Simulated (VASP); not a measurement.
# CaNi2As2 (I4/mmm) in VASP: single point with PBEsol

Aim: the single point of CaNi2As2 with PBEsol.

Everything below comes from runs of VASP 6.6.1. Logs are shortened: lines on timing, memory, paths and dates and some standing lists are left out, and cuts for length are marked.

## Step 1: The crystal as given

The structure is tetragonal, space group I4/mmm (No. 139). The conventional cell has a = 4.028 Å, b = 4.028 Å, c = 9.848 Å, α = 90.00°, β = 90.00°, γ = 90.00°. Around Ca (site symmetry 4/mmm) lie 8 As at 3.13 Å and 8 Ni at 3.18 Å. Around Ni (site symmetry -4m2) lie 4 As at 2.33 Å. As (site symmetry 4mm) is surrounded by 4 Ni at 2.33 Å and 1 As at 2.58 Å.

The cell is a database's computed one.

## Step 2: Single point, PBEsol

The input, INCAR:

```
SYSTEM = CaNi2As2
  PREC = Accurate
  ENCUT = 520
  EDIFF = 1E-6
  ISMEAR = 0
  SIGMA = 0.1
  LREAL = .False.
  LASPH = .True.
  NELM = 100
  ALGO = Fast
  ISIF = 2
  LWAVE = .False.
  LCHARG = .False.
  GGA = PS
  NBANDS = 28
```

The input, KPOINTS:

```
regular mesh
0
Gamma
  12 12 12
  0 0 0
```

The input, POSCAR:

```
CaNi2As2
1.0
   -2.0139568056      2.0139568056      4.9241531731
    2.0139568056     -2.0139568056      4.9241531731
    2.0139568056      2.0139568056     -4.9241531731
Ca Ni As
1 2 2
Direct
    0.0000000000      0.0000000000      0.0000000000
    0.7500000000      0.2500000000      0.5000000000
    0.2500000000      0.7500000000      0.5000000000
    0.3691602214      0.3691602214      0.0000000000
    0.6308397786      0.6308397786      0.0000000000
```

Potentials or basis: VASP PAW PBE potentials, release 64 (Ca_sv, Ni, As).

Command:

```console
$ cat potpaw_PBE.64/Ca_sv/POTCAR potpaw_PBE.64/Ni/POTCAR potpaw_PBE.64/As/POTCAR > POTCAR
$ mpirun -np 1 vasp_std > vasp.out
```

OUTCAR:

```text
SYSTEM = CaNi2As2
   PREC = Accurate
   ENCUT = 520
   EDIFF = 1E-6
   ISMEAR = 0
   LREAL = .False.
   LASPH = .True.
   NELM = 100
   ISIF = 2
   GGA = PS

 ion  position               nearest neighbor table
   1  0.000  0.000  0.000-
   2  0.750  0.250  0.500-   4 2.33   5 2.33   4 2.33   5 2.33   3 2.85   3 2.85   3 2.85   3 2.85

   3  0.250  0.750  0.500-   4 2.33   5 2.33   4 2.33   5 2.33   2 2.85   2 2.85   2 2.85   2 2.85

   4  0.369  0.369  0.000-   2 2.33   3 2.33   3 2.33   2 2.33   5 2.58
   5  0.631  0.631  0.000-   3 2.33   2 2.33   2 2.33   3 2.33   4 2.58

  LATTYP: Found a body centered tetragonal cell.
 ALAT       =     4.0279136112
 C/A-ratio  =     2.4450142920

  Lattice vectors:

 A1 = (  -2.0139568056,   2.0139568056,   4.9241531731)
 A2 = (   2.0139568056,  -2.0139568056,   4.9241531731)
 A3 = (   2.0139568056,   2.0139568056,  -4.9241531731)

Analysis of symmetry for initial positions (statically):
=====================================================================
 Subroutine PRICEL returns:
 Original cell was already a primitive cell.

 Routine SETGRP: Setting up the symmetry group for a
 body centered tetragonal supercell.

 Subroutine GETGRP returns: Found 16 space group operations
 (whereof 16 operations were pure point group operations)
 out of a pool of 16 trial point group operations.

The static configuration has the point symmetry D_4h.

Analysis of symmetry for dynamics (positions and initial velocities):
=====================================================================
 Subroutine PRICEL returns:
 Original cell was already a primitive cell.

 Routine SETGRP: Setting up the symmetry group for a
 body centered tetragonal supercell.

 Subroutine GETGRP returns: Found 16 space group operations
 (whereof 16 operations were pure point group operations)
 out of a pool of 16 trial point group operations.

The dynamic configuration has the point symmetry D_4h.

 Subroutine INISYM returns: Found 16 space group operations
 (whereof 16 operations are pure point group operations),
 and found     1 'primitive' translations

----------------------------------------------------------------------------------------

                                     Primitive cell

  volume of cell :      79.8899

  direct lattice vectors                    reciprocal lattice vectors
    -2.013956806  2.013956806  4.924153173     0.000000000  0.248267489  0.101540302
     2.013956806 -2.013956806  4.924153173     0.248267489  0.000000000  0.101540302
     2.013956806  2.013956806 -4.924153173     0.248267489  0.248267489  0.000000000

  length of vectors
     5.688526039  5.688526039  5.688526039     0.268229714  0.268229714  0.351103251

  position of ions in fractional coordinates (direct lattice)
     0.000000000  0.000000000  0.000000000
     0.750000000  0.250000000  0.500000000
     0.250000000  0.750000000  0.500000000
     0.369160221  0.369160221  0.000000000
     0.630839779  0.630839779  0.000000000

  ion indices of the primitive-cell ions
   primitive index   ion index
                 1           1
                 2           2
                 3           3
                 4           4
                 5           5

----------------------------------------------------------------------------------------

 KPOINTS: regular mesh

Automatic generation of k-mesh.
 Grid dimensions read from file:
 generate k-points for:   12   12   12

 Generating k-lattice:

  Cartesian coordinates                     Fractional coordinates (reciprocal lattice)
     0.000000000  0.020688957  0.008461692     0.083333333  0.000000000  0.000000000
     0.020688957  0.000000000  0.008461692     0.000000000  0.083333333  0.000000000
     0.020688957  0.020688957  0.000000000     0.000000000  0.000000000  0.083333333

  Length of vectors
     0.022352476  0.022352476  0.029258604

  Shift w.r.t. Gamma in fractional coordinates (k-lattice)
     0.000000000  0.000000000  0.000000000

 Subroutine IBZKPT returns following result:
 ===========================================

 Found    163 irreducible k-points:

 Following reciprocal coordinates:
            Coordinates               Weight
  0.000000  0.000000  0.000000      1.000000
  0.083333  0.000000 -0.000000      8.000000
  0.166667  0.000000 -0.000000      8.000000
  0.250000 -0.000000  0.000000      8.000000
  0.333333  0.000000 -0.000000      8.000000
  0.416667 -0.000000  0.000000      8.000000
[... 16 lines left out ...]
  0.500000  0.166667  0.000000     16.000000
 -0.416667  0.166667 -0.000000     16.000000
 [... further k-points ...]
   k-points           NKPTS =    163   k-points in BZ     NKDIM =    163   number of bands    NBANDS=     28
   number of dos      NEDOS =    301   number of ions     NIONS =      5
   total plane-waves  NPLWV =  74088
   dimension x,y,z NGX =    42 NGY =   42 NGZ =   42
   dimension x,y,z NGXF=    84 NGYF=   84 NGZF=   84
   ions per type =               1   2   2
   NGX,Y,Z   is equivalent  to a cutoff of  12.27, 12.27, 12.27 a.u.
   NGXF,Y,Z  is equivalent  to a cutoff of  24.55, 24.55, 24.55 a.u.
 SYSTEM =  CaNi2As2
   PREC   = accura    normal or accurate (medium, high low for compatibility)
   ISTART =      0    job   : 0-new  1-cont  2-samecut
   ICHARG =      2    charge: 1-file 2-atom 10-const
   ISPIN  =      1    spin polarized calculation?
   LNONCOLLINEAR =      F non collinear calculations
   LSORBIT =      F    spin-orbit coupling
   LASPH  =      T    aspherical Exc in radial PAW
   ENCUT  =  520.0 eV  38.22 Ry    6.18 a.u.  10.58 10.58 10.58*2*pi/ulx,y,z
   NELM   =    100;   NELMIN=  2; NELMDL= -5     # of ELM steps
   EDIFF  = 0.1E-05   stopping-criterion for ELM
   LREAL  =      F    real-space projection
   EDIFFG = 0.1E-04   stopping-criterion for IOM
   NSW    =      0    number of steps for IOM
   IBRION =     -1    ionic relax: 0-MD 1-quasi-New 2-CG
   NFREE  =      0    steps in history (QN), initial steepest desc. (CG)
   ISIF   =      2    stress and relaxation
   ISYM   =      2    0-nonsym 1-usesym 2-fastsym
   POTIM  = 0.5000    time-step for ionic-motion
   TEBEG  =    0.0;   TEEND  =   0.0 temperature during run
   PSTRESS=    0.0 pullay stress
   NELECT =      40.0000    total number of electrons
   NUPDOWN=      -1.0000    fix difference up-down
   EMIN   =  10.00;   EMAX   =-10.00  energy-range for DOS
   EFERMI =   0.00;   METHOD = LEGACY
   ISMEAR =     0;   SIGMA  =   0.10  broadening in eV -4-tet -1-fermi 0-gaus
   EFERMI_NEDOS =   21; number of points for ismear=-14 and -15
   IALGO  =     68    algorithm
   IMIX   =      4    mixing-type and parameters
     AMIX     =   0.40;   BMIX     =  1.00
     AMIX_MAG =   1.60;   BMIX_MAG =  1.00
  volume/ion in A,a.u.               =      15.98       107.82
  Fermi-wavevector in a.u.,A,eV,Ry     =   1.299963  2.456573 22.992525  1.689903
  Thomas-Fermi vector in A             =   2.431192
   LORBIT       =      0    0 simple, 1 ext, 2 COOP (PROOUT), +10 PAW based schemes
   GGA     = PS    functional components
   LHFCALC =     F    Hartree Fock is set to
   AEXX    =    0.0000 exact exchange contribution
   IVDW    =     0    specifies the selected vdW correction
   LEPSILON=     F    determine dielectric tensor
   LRPA    =     F    only Hartree local field effects (RPA)
 non-spin polarized calculation
 RMM-DIIS sequential band-by-band and
 Gauss-broadening in eV      SIGMA  =   0.10
  energy-cutoff  :      520.00
  volume of cell :       79.89
 maximum number of plane-waves:      2172
   NGX = 21   NGY = 21   NGZ = 21

 number of electron      39.9999997 magnetization

 Free energy of the ion-electron system (eV)
  ---------------------------------------------------
  ext. energy  EPLUGINS =         0.00000000
  ---------------------------------------------------
  free energy    TOTEN  =       -28.20111901 eV

  energy without entropy =      -28.18988305  energy(sigma->0) =      -28.19550103

 E-fermi :   7.0706     XC(G=0): -11.3556

 val. band max:        7.0703715661   @ k =  -0.3333   0.4167   0.2500
 cond. band min:       7.0737660973   @ k =  -0.1667   0.1667   0.0000
 fundamental gap:      0.0033945312
 Fermi energy:         7.0705723412

 k-point     1 :       0.0000    0.0000    0.0000
  band No.  band energies     occupation
      1     -33.4395      2.00000
      2     -14.5777      2.00000
      3     -14.5777      2.00000
      4     -14.5681      2.00000
      5      -6.5859      2.00000
      6      -3.3404      2.00000
[... 20 lines left out ...]
     27      11.6514      0.00000
     28      12.3574      0.00000

 k-point     2 :       0.0833    0.0000   -0.0000
  band No.  band energies     occupation
      1     -33.4393      2.00000
      2     -14.5844      2.00000
      3     -14.5770      2.00000
      4     -14.5677      2.00000
      5      -6.5314      2.00000
      6      -3.3781      2.00000
[... 20 lines left out ...]
     27      11.6440      0.00000
     28      12.3230      0.00000

 k-point     3 :       0.1667    0.0000   -0.0000
  band No.  band energies     occupation
      1     -33.4385      2.00000
      2     -14.6026      2.00000
      3     -14.5750      2.00000
      4     -14.5663      2.00000
      5      -6.3743      2.00000
      6      -3.4838      2.00000
[... 20 lines left out ...]
     27      11.6256      0.00000
     28      12.0843      0.00000

 k-point     4 :       0.2500   -0.0000    0.0000
  band No.  band energies     occupation
      1     -33.4374      2.00000
      2     -14.6271      2.00000
      3     -14.5724      2.00000
      4     -14.5645      2.00000
      5      -6.1352      2.00000
      6      -3.6412      2.00000
[... 578 lines left out ...]
     27      11.7590      0.00000
     28      12.6524      0.00000

 k-point    23 :       0.5000    0.1667    0.0000
  band No.  band energies     occupation
      1     -33.4343      2.00000
      2     -14.6681      2.00000
      3     -14.5871      2.00000
      4     -14.5577      2.00000
      5      -5.4371      2.00000
      6      -3.9580      2.00000
[... 20 lines left out ...]
     27      11.7664      0.00000
     28      12.3932      0.00000

 k-point    24 :      -0.4167    0.1667   -0.0000
  band No.  band energies     occupation
      1     -33.4346      2.00000
      2     -14.6621      2.00000
      3     -14.5881      2.00000
      4     -14.5575      2.00000
      5      -5.5896      2.00000
      6      -3.7863      2.00000
[... 20 lines left out ...]
     27      11.6891      0.00000
     28      12.2544      0.00000

 [... further k-points ...]

------------------------ aborting loop because EDIFF is reached ----------------------------------------

  FORCE on cell =-STRESS in cart. coord.  units (eV):
  Direction    XX          YY          ZZ          XY          YZ          ZX
  --------------------------------------------------------------------------------------
  -------------------------------------------------------------------------------------
  Total        0.1340085      0.1340085      0.1020410      0.0000000      0.0000000     -0.0000000
  in kB        2.6875169      2.6875169      2.0464134      0.0000000      0.0000000     -0.0000000
  external PRESSURE =       2.4738157 kB  Pullay stress =       0.0000000 kB

 VOLUME and BASIS-vectors are now :
 -----------------------------------------------------------------------------
  energy-cutoff  :      520.00
  volume of cell :       79.89
      direct lattice vectors                 reciprocal lattice vectors
    -2.013956806  2.013956806  4.924153173     0.000000000  0.248267489  0.101540302
     2.013956806 -2.013956806  4.924153173     0.248267489  0.000000000  0.101540302
     2.013956806  2.013956806 -4.924153173     0.248267489  0.248267489  0.000000000

 POSITION                                       TOTAL-FORCE (eV/Angst)
 -----------------------------------------------------------------------------------
      0.00000      0.00000      0.00000         0.000000      0.000000      0.000000
     -0.00000      2.01396      2.46208         0.000000      0.000000      0.000000
      2.01396     -0.00000      2.46208         0.000000      0.000000      0.000000
      0.00000      0.00000      3.63560         0.000000      0.000000      0.014222
      0.00000      0.00000      6.21270        -0.000000     -0.000000     -0.014222
 -----------------------------------------------------------------------------------
    total drift:                               -0.000000     -0.000000      0.000000

  FREE ENERGIE OF THE ION-ELECTRON SYSTEM (eV)
  ---------------------------------------------------
  free  energy   TOTEN  =       -28.2011190144 eV

  energy  without entropy=      -28.1898830511  energy(sigma->0) =      -28.19550103
```

It took 11 min on 1 thread of Intel Xeon Platinum 8488C (Sapphire Rapids), shared host; peak memory 0.54 GiB.

What came out:

```
Free energy            : -28.2011 eV
Pressure               : 0.2 GPa
Largest force          : 0.014 eV/Å
Band gap on the k mesh : none (metal or under the smearing width)
```

Forces in eV/Å, atoms in the order of the input:
```
Ca   0.000  0.000  0.000
Ni   0.000  0.000  0.000
Ni   0.000  0.000  0.000
As   0.000  0.000  0.014
As   0.000  0.000 -0.014
```

Caveat: the PAW data sets were made with another functional, which shifts forces and pressure a little. Spin polarisation is off, so any magnetic state and its effect on volume and gap are missing.
